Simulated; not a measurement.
**P4N6O: do the settings matter for the field gradients?**

Cell: a Materials Project structure (computed, not necessarily an observed phase).

```cif
data_P4N6O
_symmetry_space_group_name_H-M 'Pnnm'
_symmetry_Int_Tables_number 58
_cell_length_a 6.1034
_cell_length_b 6.8399
_cell_length_c 6.8233
_cell_angle_alpha 90.000
_cell_angle_beta 90.000
_cell_angle_gamma 90.000
loop_
_atom_site_label
_atom_site_type_symbol
_atom_site_symmetry_multiplicity
_atom_site_Wyckoff_symbol
_atom_site_fract_x
_atom_site_fract_y
_atom_site_fract_z
P1 P 4 f 0.0000 0.5000 0.8141
P5 P 4 g 0.2946 0.3601 0.5000
N9 N 8 h 0.1756 0.3801 0.7011
N17 N 4 g 0.3982 0.1371 0.5000
O O 2 a 0.5000 0.5000 0.5000
```

One atom of each set is listed.

Reference run. Level of theory: DFT, PBE, plane waves and PAW, scalar-relativistic, 420 eV cutoff, Γ-centred 4×4×4 k-points, Fermi–Dirac smearing 0.02 eV.

Q: The input is changed as follows: `crystal.symmetry`: not typed → {detect: false}; `kpoints.mp_grid.grid`: [4, 4, 4] → [2, 2, 2]. What happens to V_zz (10²¹ V/m²) and η?

A: 

```json
{"site": "P1", "V_zz reference": "4.24", "η reference": "0.86", "V_zz changed": "4.25", "η changed": "0.86"}
{"site": "P5", "V_zz reference": "6.05", "η reference": "0.70", "V_zz changed": "6.07", "η changed": "0.70"}
{"site": "N9", "V_zz reference": "6.26", "η reference": "0.20", "V_zz changed": "6.27", "η changed": "0.20"}
{"site": "N17", "V_zz reference": "-7.96", "η reference": "0.02", "V_zz changed": "-7.96", "η changed": "0.02"}
{"site": "O", "V_zz reference": "15.66", "η reference": "0.10", "V_zz changed": "15.66", "η changed": "0.10"}
```

No V_zz moves by more than 0.02. SCF iterations: 8 and 8. In the changed run the k-mesh is coarser than the standard one, yet the gradients stay close to the reference.

On the reference run: At this cell the PBE pressure is 7 GPa, so with PBE the cell would grow if it were relaxed. The entry's cell may itself be off. The largest force is 0.4 eV/Å, so the atoms aren't at the calculated equilibrium and relaxing them would move these values.

Run times: of two timed runs behind this (inputs of 22 atoms), the shorter needed 21 s of wall time and the longer 67 s, on one thread of Intel Xeon Platinum 8259CL (Skylake/Cascade Lake). Launch command: `dft run input.yaml --threads 1 --pin off --max-ram 2560MiB --backend cpu --events-out ev --progress --plain --runs-dir out`. The hosts were shared, and the program was a development build.
